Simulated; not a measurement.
# NbC (Niobocarbide) (Fm-3m): single point with PBE

Aim: the single point of NbC (Niobocarbide) with PBE.

Everything below comes from runs of the program. Logs are shortened: lines on timing, memory, paths and dates and some standing lists are left out, and cuts for length are marked.

## Step 1: The undisturbed crystal

It takes space group Fm-3m (No. 225, cubic). Conventional cell: a = 4.469 Å, b = 4.469 Å, c = 4.469 Å, α = 90.00°, β = 90.00°, γ = 90.00°. Nb (site symmetry m-3m) has 6 C at 2.23 Å as nearest neighbours. Around C (site symmetry m-3m) lie 6 Nb at 2.23 Å.

## Step 2: Single point, PBE (strain = 0.0)

input.yaml reads:

```yaml
crystal:
  lattice:
    - [0.0, 2.23455, 2.23455]
    - [2.23455, 0.0, 2.23455]
    - [2.23455, 2.23455, 0.0]
  atoms:
    - { symbol: Nb, position: [0.0, 0.0, 0.0] }
    - { symbol: C, position: [0.5, 0.5, 0.5] }
kpoints:
  mp_grid: { grid: [10, 10, 10] }
scf:
  occupations: { method: fermi_dirac, width: 0.05 }
hamiltonian:
  xc: pbe
  pseudopotentials: { kind: all_electron, lapw: { basis_error: 0.001 } }
output:
  forces: true
  stress: true
  eigenvalues: true
```

Potentials or basis: all-electron LAPW, scalar-relativistic.

Launch:

```console
dft run input.yaml --threads 1 --pin off --max-ram 3072MiB --backend cpu --events-out ev --progress --plain --runs-dir out
```

Log:

```text
Warning: RAYON_NUM_THREADS=1 ignored (pool sized by the plan → 1); use --threads N
LAPW: plane waves up to 8.701 Å⁻¹, error target 1.0e-3 eV per atom; small_component_spin mean_spin; C in spheres of 0.981 Å, 6 of its electrons in bands, Dirac shells []; Nb in spheres of 1.253 Å, 31 of its electrons in bands, Dirac shells [] (how accurate: hamiltonian.pseudopotentials.lapw.basis_error, Limitations)
Engine: dft, aarch64-unknown-linux-gnu
Pseudopotentials: kind: all_electron
Pseudopotential: Nb, LAPW, valence charge 31, lapw/all_electron/scalar/gaussian/Nb, Koelling and Harmon's equation, gaussian nucleus
Pseudopotential: C, LAPW, valence charge 6, lapw/all_electron/scalar/gaussian/C, Koelling and Harmon's equation, gaussian nucleus
Functional definition: PBE
  parameter kappa = 0.804
  parameter beta = 0.06672455060314922
  exchange = pbe_x(kappa = kappa, mu = beta*pi^2/3)
  correlation = pbe_c(beta = beta)
Crystal: 2 atoms, lattice volume = 22.315 Å³
Basis set: ecut = 288.4468983569325 eV, 259 PW (Γ), exchange–correlation at level 2
Bands: 23, of which v1, the nominal top of the filled ones, is band 19 counted from 1 (18 counted from 0)
Symmetry: 48 space group operations
Space group: Fm-3m (ITA 225), of the structure as read, at distance tolerance 2.8e-5 Å
k-points: 47 of 1000
Non-local potential: Nb, projectors of the file, none
Non-local potential: C, projectors of the file, none
Initial density: superposition of atomic densities (chi_scale 0.1, normalization cell, long waves kept (reshape's long-wave potential 0.00 eV rms))
Initial wavefunctions: plane waves of lowest kinetic energy (no species holds an atomic orbital)
Functional: x = pbe(κ = 0.804, μ = 0.2195149727645171), c = pbe(β = 0.06672455060314922)
iter 1 solved again at ethr=2.51e-2 eV; its pass at ethr=1.00e-1 eV (dr2=9.29e0 eV) is discarded
SCF iter   1: F=—  HF=-104987.392953 eV  |F-HF|=—  |Δ(HF+E_count)|=         —  Δρ=1.78e-1  dr2=9.28e0  ethr=2.51e-2  ⟨swp⟩=2.0  Hψ=6859  notcnv=0
preconditioner: auto → Kerker (q_TF=auto, 2.968 Å⁻¹)  [metal: Δε(μ)=0.049 eV  Ē_g=20.168 eV  σ=0.050 eV  W_gap=0.24  n_scr=14 (ndim 8)  ℏωp=30.4 eV  f_vac=0.000  D(μ)=0.60/eV (n_scr^D=0)]
iter 2 solved again at ethr=4.76e-4 eV; its pass at ethr=2.51e-2 eV (dr2=1.76e-1 eV) is discarded
SCF iter   2: F=—  HF=-104983.701751 eV  |F-HF|=—  |Δ(HF+E_count)|=    3.69e0  Δρ=2.95e-2  dr2=1.77e-1  ethr=4.76e-4  ⟨swp⟩=2.0  Hψ=11919  notcnv=0
automatic band count: the SCF goes on with 27 bands, as 23 were too few: the levels above may hold too much charge
preconditioner: auto → none  [insulator: Δε(μ)=0.183 eV  Ē_g=13.942 eV  σ=0.050 eV  W_gap=0.70  n_scr=14 (ndim 8)  ℏωp=23.6 eV  f_vac=0.000  D(μ)=0.33/eV (n_scr^D=0)  ε∞_Penn≈3.9]
SCF iter   3: F=—  HF=-104983.691255 eV  |F-HF|=—  |Δ(HF+E_count)|=         —  Δρ=1.44e-2  dr2=2.96e-2  ethr=4.76e-4  ⟨swp⟩=2.0  Hψ=3664  notcnv=0
the basis was enlarged: its passes take 157.2 KiB over the memory plan, 1 of 1 planned eigensolver slots
SCF iter   4: F=—  HF=-104983.684789 eV  |F-HF|=—  |Δ(HF+E_count)|=   6.47e-3  Δρ=2.13e-3  dr2=1.12e-3  ethr=8.00e-5  ⟨swp⟩=2.0  Hψ=3901  notcnv=0
SCF iter   5: F=—  HF=-104983.684652 eV  |F-HF|=—  |Δ(HF+E_count)|=   1.37e-4  Δρ=5.26e-4  dr2=6.60e-5  ethr=3.03e-6  ⟨swp⟩=2.0  Hψ=3516  notcnv=0
SCF iter   6: F=—  HF=-104983.684636 eV  |F-HF|=—  |Δ(HF+E_count)|=   1.59e-5  Δρ=6.31e-5  dr2=1.06e-6  ethr=1.78e-7  ⟨swp⟩=2.0  Hψ=3516  notcnv=0
SCF iter   7: F=-104983.684636 eV  HF=-104983.684636 eV  |F-HF|=3.35e-8  |Δ(HF+E_count)|=   9.84e-8  Δρ=1.12e-5  dr2=1.86e-8  ethr=2.85e-9  ⟨swp⟩=2.0  Hψ=3516  notcnv=0
SCF 1 converged in 7 iterations: F = -104983.684636 eV  dr2 = 1.86e-8
SCF converged after 7 iterations
Free energy (F): -104983.684636 eV
Harris-Foulkes:  -104983.684636 eV  (|F-HF|=3.35e-8)
Internal energy: -104983.681802 eV  (E = F + TS)
E sigma→0 (E₀):  -104983.683219 eV
Entropy (-TS):   -0.002834 eV (-1.417 meV/atom)
Fermi energy:    20.551619 eV
--- Per-component energies (eV) ---
  E_band       = -4992.654982
  E_kinetic    = 108576.066460
  E_xc         = -3387.635831
  E_electrostatic = -210172.112430  (all electrons and nuclei)
  E_smearing   = -0.002834  (= −TS)
  E_closure    = 0.000000  (closes the sum)
  E_atoms      = -104963.180947  (free atoms, spherical and without spin; not in F)
  Σ components = -104983.684636   (vs F -104983.684636, Δ=0.00e0)
  Basis errors (estimates in eV, not in F): energy 3.8e-4 per atom: plane waves 3.4e-4 (1.9e-4 summed), levels above the bands 2.9e-144, relativity 3.2e-8, radial functions 4.3e-5, core shells 1.7e-13; eigenvalues (radial functions only) 3.9e-5; not estimated: angular momenta, meshes, grids; target (lapw.basis_error) 1.0e-3; muffin-tin radii C 0.981 Å, Nb 1.253 Å
--- Forces (eV/Å), atoms counted from 1 ---
  atom   1  Nb    -0.00000000     0.00000000    -0.00000000
  atom   2  C      0.00000000    -0.00000000     0.00000000
  max |Σ_I F_I| component: 2.89e-30 eV/Å
--- Stress (GPa, compression-positive) ---
        3.155840       0.000000       0.000000
        0.000000       3.155840      -0.000000
        0.000000      -0.000000       3.155840
  P = ⅓ Tr σ = 3.1558 GPa (31.558 kbar)
--- Band table (eV; the first three rows and the last of 47) ---
  k-point 0: bands = ["-415.4683", "-323.3507", "-323.3507", "-323.3507", "-245.1362", "-172.9399", "-172.9399", "-172.9399", "-172.9375", "-172.9375", "-35.1195", "-10.8379", "-10.8379", "-10.8379", "7.1843", "19.3059", "19.3059", "19.3059", "20.3936", "20.3936", "20.3936", "20.9691", "20.9691", "28.2613", "30.5723", "42.8182", "42.8182"]
  k-point 1: bands = ["-415.4683", "-323.3507", "-323.3507", "-323.3507", "-245.1362", "-172.9399", "-172.9399", "-172.9399", "-172.9375", "-172.9375", "-35.1093", "-10.9234", "-10.8459", "-10.8459", "7.4353", "18.3322", "18.6923", "18.6923", "19.8009", "19.8009", "20.8941", "22.6747", "22.6747", "28.7097", "31.1674", "41.0783", "41.7324"]
  k-point 2: bands = ["-415.4683", "-323.3507", "-323.3507", "-323.3507", "-245.1362", "-172.9399", "-172.9399", "-172.9399", "-172.9375", "-172.9375", "-35.0827", "-11.1419", "-10.8666", "-10.8666", "8.1317", "16.7542", "17.3578", "17.3578", "20.3964", "20.3964", "21.4586", "24.8347", "24.8347", "29.5606", "32.5141", "39.0342", "39.1605"]
  k-point 46: bands = ["-415.4683", "-323.3507", "-323.3507", "-323.3507", "-245.1362", "-172.9399", "-172.9399", "-172.9399", "-172.9375", "-172.9375", "-34.9764", "-11.4234", "-11.2843", "-11.1404", "9.2306", "16.1919", "16.2302", "16.3432", "21.3805", "22.8438", "23.8585", "25.3745", "26.3564", "33.0364", "33.6273", "34.4034", "37.8611"]
```

Wall time 8.5 s (1 thread of Arm Neoverse V1, shared host); peak memory 0.29 GiB.

Results:

```
Free energy            : -104983.6846 eV
Pressure               : 3.2 GPa
Band gap on the k mesh : none (metal or under the smearing width)
```

Levels at points of the mesh, in eV from the Fermi level:
```
             k point  band 15  band 16  band 17  band 18  band 19  band 20  band 21  band 22  band 23  band 24
  (0.00, 0.00, 0.00)   -13.37    -1.25    -1.25    -1.25    -0.16    -0.16    -0.16     0.42     0.42     7.71
 (0.00, 0.00, -0.50)    -9.71    -7.49    -5.06    -5.06     2.20     2.20     3.64     5.84     8.99     8.99
(0.00, -0.50, -0.50)   -12.04    -4.11    -3.78    -1.24    -1.24     2.05     3.30     3.30     6.54    10.14
```
